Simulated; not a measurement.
A run of the program is set up as follows.

The input input.yaml:

```yaml
crystal:
  lattice:
    - [1.7993010104, 1.0388269227, 6.4610546979]
    - [-1.7993010104, 1.0388269227, 6.4610546979]
    - [0.0, -2.0776538454, 6.4610546979]
  atoms:
    - { symbol: V, position: [0.0, 0.0, 0.0], spin: 3.5 }
    - { symbol: S, position: [0.73562113, 0.73562113, 0.73562113] }
    - { symbol: S, position: [0.26437887, 0.26437887, 0.26437887] }
    - { symbol: Na, position: [0.5, 0.5, 0.5] }
hamiltonian:
  xc: pbe
  pseudopotentials: { kind: paw }
magnetization:
  spin_polarized: true
kpoints:
  mp_grid: { grid: [9, 9, 9] }
scf:
  occupations: { method: fermi_dirac, width: 0.05 }
output:
  forces: true
  stress: true
  eigenvalues: true
  write_density: true
  write_potential: true
  elf: true
  volumetric_format: npy
```

Potentials or basis: built-in PAW.

Launch:

```sh
$ dft run input.yaml --threads 2 --pin off --max-ram 5120MiB --backend cpu --events-out ev --progress --plain --runs-dir out
```

Problem. Predict the absolute moment.

Solution. 2.25 μB per cell.

Problem. Estimate the band gap on the k mesh.

Solution. None (metal or under the smearing width).

Forces on the atoms (eV/Å):
```
V    0.000  0.000  0.000
S    0.000  0.000 -0.192
S    0.000  0.000  0.192
Na   0.000  0.000  0.000
```

With open d or f shells a metallic result of PBE can be an artefact of self-interaction; +U or a hybrid may open a gap.

The PBE single point behind this (4 atoms in its input) took 11 s on 2 threads of Arm Neoverse V2, with a peak memory of 0.51 GiB. The host was shared with other jobs. The program was a development build.
